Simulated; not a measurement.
Crystal: NiO2.

```
CELL_PARAMETERS angstrom
2.91215 0.00000 0.00000
-1.45608 2.52200 0.00000
0.00000 0.00000 10.55527
ATOMIC_POSITIONS crystal
Ni 0.00000 0.00000 0.50000
Ni 0.00000 0.00000 0.00000
O 0.33333 0.66667 0.58908
O 0.33333 0.66667 0.91092
O 0.66667 0.33333 0.41092
O 0.66667 0.33333 0.08908
```

The cell comes from a database or a generator and needn't be the stable form of this composition.

Base run:

| Item | Value |
| --- | --- |
| Program | unnamed code |
| Functional | PBE |
| Potentials or basis | built-in PAW |
| Cutoff | 420 eV (not typed: the program's choice for these potentials) |
| k mesh | 9 × 9 × 2 |
| Occupations | fermi-dirac, width 0.05 eV |
| Spin | collinear spin, ferromagnetic start |
| Starting moments | [0.25, 0.25, 0.0, 0.0, 0.0, 0.0] μB |
| Fixed moment | 0.5 μB |

Its results: pressure -8.9 GPa; site moments Ni +0.16; O +0.04 μB; largest force 0.607 eV/Å.

Problem. The run is repeated on the same cell with these changes: fixed moment from 0.5 μB to 4 μB; moments at the start from [0.25, 0.25, 0.0, 0.0, 0.0, 0.0] to [2.0, 2.0, 0.0, 0.0, 0.0, 0.0]. What comes out?

Solution. Pressure -0.4 GPa; site moments Ni +1.07; O +0.40 μB; largest force 0.405 eV/Å.

Caveats: the total moment is fixed, so each spin has its own Fermi level; the thresholds are loose for stress.

Timing: of two timed runs behind this (PBE single point; inputs of 6 atoms), the shorter took 5.1 s of wall time and the longer 6.6 s, on 2 threads of Intel Xeon Platinum 8488C (Sapphire Rapids). Launch command: `dft run input.yaml --threads 2 --pin off --max-ram 5632MiB --backend cpu --events-out ev --progress --plain --runs-dir out`. The hosts were shared, so the times are rough. The program was a development build.
